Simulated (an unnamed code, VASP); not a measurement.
SnS: VASP beside the unnamed code

File INCAR:

```
SYSTEM = SnS
PREC     = Accurate       ! precision mode
ENCUT    = 520            ! plane-wave cutoff, eV
EDIFF    = 1E-7           ! SCF threshold, eV
ISMEAR   = -1             ! smearing method
SIGMA    = 0.05           ! smearing width, eV
LREAL    = .False.        ! projectors in reciprocal space
LASPH    = .True.         ! aspherical terms in the spheres
NELM     = 60             ! most SCF steps
ALGO     = Normal         ! electronic algorithm
ISIF     = 2              ! what is computed and relaxed
LWAVE    = .False.        ! write WAVECAR
LCHARG   = .False.        ! write CHGCAR
GGA      = PE             ! functional
NBANDS   = 17             ! bands
```

Contents of KPOINTS:

```
regular mesh
0
Gamma
  7 7 7
  0 0 0
```

The input POSCAR:

```
SnS
1.0
    0.0000000000      3.2651420000      3.2651420000
    3.2651420000      0.0000000000      3.2651420000
    3.2651420000      3.2651420000      0.0000000000
Sn S
1 1
Direct
   -0.0070200000      0.0017230000     -0.0002840000
    0.2619000000      0.2476650000      0.2506870000
```

File input.yaml:

```yaml
crystal:
  lattice:
    - [0.0, 3.265142, 3.265142]
    - [3.265142, 0.0, 3.265142]
    - [3.265142, 3.265142, 0.0]
  atoms:
    - { symbol: Sn, position: [-0.00702, 0.001723, -0.000284] }
    - { symbol: S, position: [0.2619, 0.247665, 0.250687] }
hamiltonian:
  xc: pbe
  pseudopotentials: { kind: paw }
kpoints:
  mp_grid: { grid: [7, 7, 7] }
scf:
  occupations: { method: fermi_dirac, width: 0.05 }
output:
  forces: true
  stress: true
  eigenvalues: true
```

Change from the starting cell: atoms moved at random, drawn with an rms of 0.05 Å.

Alike in both runs: task single point; functional PBE; k mesh 7 × 7 × 7; occupations fermi-dirac, width 0.05 eV; no spin polarisation.

|  | VASP | unnamed code |
| --- | --- | --- |
| version | VASP 6.6.1 | unnamed code |
| potentials or method | VASP PAW PBE potentials, release 64 (Sn_d, S) | unnamed-code PAW |
| plane-wave cutoff (eV) | 520 | 420 |
| valence electrons in the cell | 20 | 20 |

The unnamed code gave:

```
gap on the k mesh at the Fermi level (eV)       : 0.34
least direct gap on the mesh (eV)               : 0.80
pressure (GPa)                                  : 0.0
largest component of the traceless stress (GPa) : 0.35
rms of the force components (eV/Å)              : 0.096
```

Question: Estimate VASP's values.

Answer: gap on the k mesh at the Fermi level (eV): 0.35; least direct gap on the mesh (eV): 0.80; pressure (GPa): -0.1; largest component of the traceless stress (GPa): 0.35; rms of the force components (eV/Å): 0.096.

Atom by atom the forces differ by 0.000 eV/Å (rms over components).

Caveats: spin-orbit coupling is left out, which moves the levels of the heavy elements; an odd mesh through Γ misses points on the zone boundary, where band edges often lie (VASP); odd divisions of the mesh miss points on the zone boundary, where band edges often lie, so the gap on the mesh can be too wide (unnamed code).

Time and hardware:

|  | VASP | unnamed code |
| --- | --- | --- |
| wall time | not given | 9.7 s |
| run on | 1 core | 2 threads |
| processor | AMD EPYC 7R43 (Zen 3) | Arm Neoverse V1 |
| launch command | `mpirun -np 1 vasp_std > vasp.out` | `dft run input.yaml --threads 2 --pin off --max-ram 5120MiB --backend cpu --events-out ev --progress --plain --runs-dir out` |

Each run was timed once on a host shared with other jobs, which can slow it. A time includes anything else that the run computed. The unnamed code was a development build. These times show the scale of the cost.
